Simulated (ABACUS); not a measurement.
A run of ABACUS 3.10.1 is set up as follows.

The input INPUT:

```
INPUT_PARAMETERS
suffix              Li4HN
calculation         scf
basis_type          pw
pseudo_dir          ./
symmetry            1
dft_functional      pbe
ecutwfc             84
pseudo_rcut         10
nspin               1
nbands              22
ks_solver           dav
smearing_method     fd
smearing_sigma      0.00367493
scf_thr             1e-08
scf_nmax            100
mixing_type         broyden
mixing_beta         0.7
cal_force           1
cal_stress          1
out_chg             1
out_pot             2
out_elf             1
```

File STRU:

```
ATOMIC_SPECIES
N 14.0070 N.upf
Li 6.9400 Li.upf
H 1.0080 H.upf

LATTICE_CONSTANT
1.8897261246

LATTICE_VECTORS
-2.4382500000 2.4382500000 4.9384500000
2.4382500000 -2.4382500000 4.9384500000
2.4382500000 2.4382500000 -4.9384500000

ATOMIC_POSITIONS
Direct

N
0.0
2
-0.0009870000 -0.0065510000 0.0018160000 1 1 1
0.7546610000 0.2450820000 0.5032050000 1 1 1

Li
0.0
8
0.7997180000 0.3044550000 0.9192730000 1 1 1
0.6356010000 0.0349820000 0.9792040000 1 1 1
0.3961380000 0.8812620000 0.1000940000 1 1 1
0.0422790000 0.6494430000 0.0042910000 1 1 1
0.9583560000 0.9464470000 0.6034640000 1 1 1
0.1149310000 0.2044870000 0.5104940000 1 1 1
0.3405670000 0.3528820000 0.3870590000 1 1 1
0.6997930000 0.5946580000 0.4906210000 1 1 1

H
0.0
2
0.5016250000 0.5035820000 0.0014120000 1 1 1
0.2535420000 0.7471260000 0.4941620000 1 1 1
```

Contents of KPT:

```
K_POINTS
0
Gamma
8 8 8 0 0 0
```

Potentials or basis: PseudoDojo NC SR 0.4.1 PBE standard, plane waves.

Launch:

```console
$ OMP_NUM_THREADS=1 mpirun -np 4 abacus > log
```

Question: Estimate the band gap on the k mesh.

Answer: 2.09 eV, indirect (least direct gap 2.45 eV).

Question: What does it give for the pressure?

Answer: -0.2 GPa.

Stress tensor (GPa, compression positive):
```
-0.06  0.00  0.04
 0.00 -0.21 -0.15
 0.04 -0.15 -0.24
```

Caveat: there are fewer bands than atomic start orbitals, so a level may be missed at k points of high symmetry. A k mesh can miss the band edges.

The PBE single point behind this (12 atoms in its input) took 6.7 min (wall time) on 4 MPI ranks of Intel Xeon 6975P-C (Granite Rapids). The host was shared with other jobs.
